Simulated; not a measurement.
All numbers below come from an electronic-structure code, DFT PBE, scalar-relativistic, plane waves, PAW. All cells share a 420 eV cutoff and Γ-centred k meshes spaced at most about 0.3 Å⁻¹ (2π included). Spin is collinear in cells that carry moments; the others ran without spin or lost their moments.

Temperature and zero-point effects are left out.

Compare these two cells of WBr4, each relaxed at this level.

A. (no moments)

```
W Br
1.0
     6.99488   -3.43711    0.00000
     6.99488    3.43711    0.00000
    -5.70437    0.00000    7.13319
W Br
2 8
Direct
  0.30072 0.69928 0.00000
  0.69928 0.30072 0.00000
  0.25515 0.72884 0.72499
  0.27115 0.74485 0.27501
  0.74485 0.27115 0.27501
  0.72884 0.25515 0.72499
  0.30654 0.30654 0.82311
  0.69346 0.69346 0.17689
  0.15919 0.15919 0.14565
  0.84081 0.84081 0.85435
```

B. (parallel moments up to 1.1 μB)

```
W Br
1.0
     4.21091    2.43117    4.70507
    -4.21091    2.43117    4.70507
     0.00000   -4.86234    4.70507
W Br
1 4
Direct
  0.54404 0.54404 0.54404
  0.71339 0.71339 0.71339
  0.33303 0.79746 0.33303
  0.33303 0.33303 0.79746
  0.79746 0.33303 0.33303
```

Question: Which is lower in energy, and by how much?

Answer: A is lower, by 152 meV/atom. A has space group C2/m (No. 12), 34.3 Å³/atom and a gap of 0.26 eV on its mesh; B has space group R3m (No. 160), 57.8 Å³/atom and a gap of 0.95 eV. Counting Br atoms around W (those within 1.25 times the shortest such distance or 1.15 times the sum of covalent radii), A has W 6 and B has W 4. Their magnetic states differ too. In A, W is surrounded by 4 Br at 2.46–2.52 Å, 2 Br at 2.70 Å and 1 W at 2.74 Å; Br on a site of symmetry 1 has 1 W at 2.46 Å, 1 Br at 3.26 Å and 5 Br at 3.50–3.62 Å; Br on a site of symmetry m has 2 W at 2.52 Å and 6 Br at 3.46–3.62 Å; 1 more site not described. In B, W has 4 Br at 2.39 Å; Br on a site of symmetry 3m is surrounded by 1 W at 2.39 Å; around Br on a site of symmetry m lies 1 W at 2.39 Å. Origin: A, reached from a Materials Project cell; B, invented.

No dispersion correction is applied, so the spacing and binding between layers, chains or molecules are poorly described (C2/m, R3m), and this can change margins and order among such cells. These runs have no spin–orbit coupling, which can matter for W. Kohn–Sham gaps at this level usually fall short of measured ones. Another magnetic order may lie lower. Cells relaxed within their symmetry can be saddle points.
